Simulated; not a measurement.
**One structure, 3 elements: VAs2, NbAs2, TaAs2**

Plane-wave DFT with scalar-relativistic PAW potentials, cutoff 420 eV, Γ-centred meshes chosen by cell and gap, Gaussian smearing with energies taken to zero width. Every cell was relaxed (cell and atoms) in a run of its own, within the symmetry of its start. Functional: PBEsol.

All members share space group C2/m and the same sites; only the element on one set of sites changes (V, Nb, Ta). Members needn't be the stable form of their composition. Energies over the elements, where given, are against the elements' standard states in the same functional (H₂, N₂, O₂ and halogens uncorrected, Hg as a solid). The first member:

Space group C2/m (No. 12). a = 8.993 Å, b = 3.234 Å, c = 7.405 Å, α = 90.00°, β = 119.85°, γ = 90.00°
| atom | site | symmetry | x | y | z |
| --- | --- | --- | --- | --- | --- |
| V | 4i | m | 0.3459 | 0.5000 | 0.8062 |
| As | 4i | m | 0.1474 | 0.0000 | 0.5343 |
| As | 4i | m | 0.0959 | 0.5000 | 0.8927 |

```tsv
compound	V (Å³/atom)	a (Å)	b (Å)	c (Å)	energy over elements (eV/atom)
VAs2	15.57	8.993	3.234	7.405	-0.468
TaAs2	17.64	9.333	3.369	7.747	-0.530
```

Problem. Predict the member with Nb.

Solution. V (Å³/atom) 17.71, a (Å) 9.333, b (Å) 3.361, c (Å) 7.773, energy over elements (eV/atom) -0.594. Interpolating linearly in period between V and Ta would give 16.60 Å³/atom (6.2 % too small), with -0.499 eV/atom over the elements. Over the whole series the volume has no steady trend down the group (least for V); all are metallic on the mesh; binding against the elements is strongest for Nb. Ta is no larger than Nb here (17.64 against 17.71 Å³/atom), as one expects from the lanthanide contraction and relativistic shrinking of 6s.

Spin-orbit coupling is left out, which matters for the bands of heavy elements.

Time and hardware: 6 of the runs behind this took 1 s to 4 min of wall time each (median 5.2 s), on 1 to 4 threads of Arm Neoverse V2 (where recorded). Launch command of the longest: `dft run input.yaml --threads 2 --pin off --max-ram 5120MiB --backend cpu --events-out ev --progress --plain --runs-dir out`. Some hosts were shared with other jobs. The program was a development build.
